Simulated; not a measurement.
SbTeI, settings compared

Launch command:

```bash
dft run input.yaml --threads 1 --pin off --max-ram 2560MiB --backend cpu --events-out ev --progress --plain --runs-dir out
```

input.yaml:

```yaml
crystal:
  lattice:
    - [7.628281, 0.0, 0.0]
    - [0.41227, 6.011025, 3.961708]
    - [-1.187231, -1.02354, 3.961708]
  atoms:
    - { symbol: Sb, position: [0.75337, 0.51507, 0.61913] }
    - { symbol: Sb, position: [0.24663, 0.48493, 0.38087] }
    - { symbol: Te, position: [0.09445, 0.25352, 0.92048] }
    - { symbol: Te, position: [0.90555, 0.74648, 0.07952] }
    - { symbol: I, position: [0.63647, 0.20036, 0.21804] }
    - { symbol: I, position: [0.36353, 0.79964, 0.78196] }
kpoints:
  mp_grid: { grid: [3, 3, 5], shift: [0.5, 0.5, 0.5] }
magnetization:
  spin_polarized: false
scf:
  occupations: { method: cold, width: 0.2976 }
hamiltonian:
  pseudopotentials: { kind: paw }
  xc: pbe
basis:
  ecutwfc: 420
output:
  forces: true
  stress: true
  eigenvalues: true
```

Origin of the cell: a database entry, scaled a little.

Output of this run (shortened):

```
Pseudopotentials: kind: paw
Pseudopotential: Sb, paw, valence charge 15, recommended cutoff 420 eV (normal), Sb.paw
Pseudopotential: Te, paw, valence charge 16, recommended cutoff 420 eV (normal), Te.paw
Pseudopotential: I, paw, valence charge 17, recommended cutoff 420 eV (normal), I.paw
Functional definition: PBE
  exchange = pbe_x(kappa = kappa, mu = beta*pi^2/3)
  correlation = pbe_c(beta = beta)
Crystal: 6 atoms, lattice volume = 212.592 Å³
Basis set: ecut = 420 eV, 4139 PW (Γ), exchange–correlation on 108×100×60 points (8 copies of the dense FFT grid, shifted against one another)
Bands: 58, of which v1, the nominal top of the filled ones, is band 48 counted from 1 (47 counted from 0)
Symmetry: 2 space group operations
Space group: P-1 (ITA 2), of the structure as read, at distance tolerance 6.0e-5 Å
[… 7 lines left out …]
Initial density: superposition of atomic densities (neutral atoms: chi_scale 0, normalization atom), corrected by the library's trained network
Functional: x = pbe(κ = 0.804, μ = 0.219515), c = pbe(β = 0.066725)
SCF iter   1: F=—  HF=-41956.040038 eV  Δρ=1.52e-3  dr2=1.10e-2
SCF iter   2: F=—  HF=-41956.037048 eV  S|Δr|=   1.69e-3  Δρ=8.08e-4  dr2=1.12e-3
SCF iter   3: F=—  HF=-41956.037304 eV  S|Δr|=   1.82e-4  Δρ=4.42e-4  dr2=3.16e-4
SCF iter   4: F=—  HF=-41956.037478 eV  S|Δr|=   3.92e-4  Δρ=6.81e-5  dr2=1.65e-5
SCF iter   5: F=—  HF=-41956.037489 eV  S|Δr|=   3.65e-5  Δρ=2.52e-5  dr2=2.26e-6
SCF iter   6: F=—  HF=-41956.037487 eV  S|Δr|=   9.16e-6  Δρ=6.11e-6  dr2=1.33e-7
SCF iter   7: F=-41956.037488 eV  HF=-41956.037488 eV  S|Δr|=   1.82e-6  Δρ=2.17e-6  dr2=1.67e-8
SCF iter   8: F=—  HF=-41956.054866 eV  Δρ=1.56e-5  dr2=8.41e-7
SCF iter   9: F=—  HF=-41956.054866 eV  S|Δr|=   4.79e-9  Δρ=4.65e-6  dr2=1.01e-7
SCF iter  10: F=-41956.054866 eV  HF=-41956.054866 eV  S|Δr|=  7.81e-10  Δρ=1.72e-6  dr2=1.94e-8
SCF 1 converged in 10 iterations: F = -41956.054866 eV  dr2 = 1.94e-8
SCF converged after 10 iterations
Stability not checked: this state was not tested for a lower state beside it, because cold or Methfessel-Paxton smearing, or corrected tetrahedra, fill the levels in a way that the test cannot read (fill_not_monotonic; […]
Free energy (F): -41956.054866 eV
F+E_penalty+E_count: -41956.054867 eV  (lagrangian_ev)
Harris-Foulkes:  -41956.054866 eV  (|F-HF|=1.49e-8)
Internal energy: -41956.054866 eV  (E = F + TS)
E sigma→0 (E₀):  -41956.054866 eV
Fermi energy:    7.970742 eV
Smearing:        width narrowed from 0.2976 eV (input) to 0.1580 eV after iteration 7, whose occupations did not sum to the number of electrons (Fermi level in a gap)
--- Per-component energies (eV) ---
  E_band       = -1667.817264
  E_kinetic    = 1149.401712
  E_local      = -10070.230485  (includes V_loc(G=0)·N_el)
  E_nonlocal   = -80.540473
  E_hartree    = 5282.017266
  E_xc         = -780.512848
  E_vxc        = -656.183326  (∫ρ·V_xc dr)
  E_paw        = -28103.620153  (= ΣΔE_a)
  E_vpaw       = -2574.302768  (= ΣTr[D̂ρ^β])
  E_aug_tail   = -0.000395  (compensation charges beyond the density's cutoff)
  E_ewald      = -9352.569490
  E_smearing   = 0.000000  (= −TS)
  E_count      = -0.000001  (occupations off the electron count; not in F)
  Σ components = -41956.054866   (vs F -41956.054866, Δ=0.00e0)
[… 2 lines left out …]
  atom   2  Sb     0.102434     0.032394     0.038554
  atom   3  Te     0.049515    -0.066757    -0.008464
  atom   4  Te    -0.049515     0.066757     0.008464
  atom   5  I      0.011798     0.095667     0.028022
  atom   6  I     -0.011798    -0.095667    -0.028022
  max |Σ_I F_I| component: 0.00e0 eV/Å
--- Stress (GPa, compression-positive) ---
        1.191400      -0.170396       0.026648
       -0.170395       1.248934       0.049760
        0.026648       0.049760       0.993166
  P = ⅓ Tr σ = 1.1445 GPa (11.445 kbar)
```

The same input was run again with these changes:

1. `scf.occupations.width` 0.2976 → default; `scf.occupations.method` cold → tetrahedron_uncorrected
2. `accuracy` default → low; `scf.initial_density.chi_scale` default → 0.3
3. `scf.eigensolver.kind` default → davidson; `scf.n_extra_bands` default → 8
4. `basis.ecutwfc` 420 → "30 meV"; `scf.max_iter` default → 100

```json
{"run": "base", "end": "converged", "SCF iterations": "10", "P (GPa)": "1.14", "max force component (eV/Å)": "0.102", "moment (μB)": "–", "ΔE(σ→0) (meV/atom)": "0"}
{"run": "1", "end": "converged", "SCF iterations": "7", "P (GPa)": "1.14", "max force component (eV/Å)": "0.102", "moment (μB)": "–", "ΔE(σ→0) (meV/atom)": "0.00"}
{"run": "2", "end": "converged", "SCF iterations": "15", "P (GPa)": "1.14", "max force component (eV/Å)": "0.103", "moment (μB)": "–", "ΔE(σ→0) (meV/atom)": "0.00"}
{"run": "3", "end": "converged", "SCF iterations": "9", "P (GPa)": "1.14", "max force component (eV/Å)": "0.102", "moment (μB)": "–", "ΔE(σ→0) (meV/atom)": "0.00"}
{"run": "4", "end": "input refused", "SCF iterations": "0", "P (GPa)": "–", "max force component (eV/Å)": "–", "moment (μB)": "–", "ΔE(σ→0) (meV/atom)": "–"}
```

Energies are compared only where functional, datasets, charge and starting cell are the same.


Time of the base run: 16 s on 1 thread of Intel(R) Xeon(R) Platinum 8488C (Sapphire Rapids) (shared host), peak memory 0.63 GiB, from the program's own first density.
